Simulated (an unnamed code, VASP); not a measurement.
# One calculation of SbPt, two programs

Contents of INCAR:

```
SYSTEM = SbPt
PREC = Accurate
ENCUT = 520
EDIFF = 1E-7
ISMEAR = -1
SIGMA = 0.05
LREAL = .FALSE.
LASPH = .TRUE.
NELM = 60
ALGO = Normal
ISIF = 2
LWAVE = .FALSE.
LCHARG = .FALSE.
GGA = PE
NBANDS = 23
```

Contents of KPOINTS:

```
Automatic mesh
0
G
  8 8 5
  0 0 0
```

File POSCAR:

```
SbPt
1.0
    4.1200000000      0.0000000000      0.0000000000
   -2.0600000000      3.5680246636      0.0000000000
    0.0000000000      0.0000000000      5.4700000000
Pt Sb
2 2
Direct
    0.0000000000      0.0000000000      0.5000000000
    0.0000000000      0.0000000000      0.0000000000
    0.6666666667      0.3333333333      0.7500000000
    0.3333333333      0.6666666667      0.2500000000
```

input.yaml

```yaml
crystal:
  lattice:
    - [4.12, 0.0, 0.0]
    - [-2.06, 3.5680246636, 0.0]
    - [0.0, 0.0, 5.47]
  atoms:
    - { symbol: Pt, position: [0.0, 0.0, 0.5] }
    - { symbol: Pt, position: [0.0, 0.0, 0.0] }
    - { symbol: Sb, position: [0.6666666667, 0.3333333333, 0.75] }
    - { symbol: Sb, position: [0.3333333333, 0.6666666667, 0.25] }
hamiltonian:
  xc: pbe
  pseudopotentials: { kind: paw }
kpoints:
  mp_grid: { grid: [8, 8, 5] }
scf:
  occupations: { method: fermi_dirac, width: 0.05 }
output:
  forces: true
  stress: true
  eigenvalues: true
```

Alike in both runs: task single point; functional PBE; k mesh 8 × 8 × 5; occupations fermi-dirac, width 0.05 eV; no spin polarisation.

|  | VASP | unnamed code |
| --- | --- | --- |
| version | VASP 6.6.1 | unnamed code |
| potentials or method | VASP PAW PBE potentials, release 64 (Pt, Sb) | unnamed-code PAW |
| plane-wave cutoff (eV) | 520 | 420 |
| valence electrons in the cell | 30 | 66 |

The unnamed code gave:

- gap on the k mesh at the Fermi level (eV): none
- pressure (GPa): 9.6
- largest component of the traceless stress (GPa): 0.13

Question: What did VASP give for the same quantities?

Answer: gap on the k mesh at the Fermi level (eV): none; pressure (GPa): 9.2; largest component of the traceless stress (GPa): 0.13.

A gap of «none» marks a metal or a gap that the smearing closes. The two sets of potentials don't hold the same shells in valence.

Spin-orbit coupling is left out, which matters for the levels of Pt, Sb.

Run times:

- unnamed code: 2.2 s of wall time on 2 threads of an Arm Neoverse V2, started by `dft run input.yaml --threads 2 --pin off --max-ram 5120MiB --backend cpu --events-out ev --progress --plain --runs-dir out`.

Each run was timed once on a host shared with other jobs, which can slow it. A time includes anything else that the run computed. The unnamed code was a development build. These times show the scale of the cost.
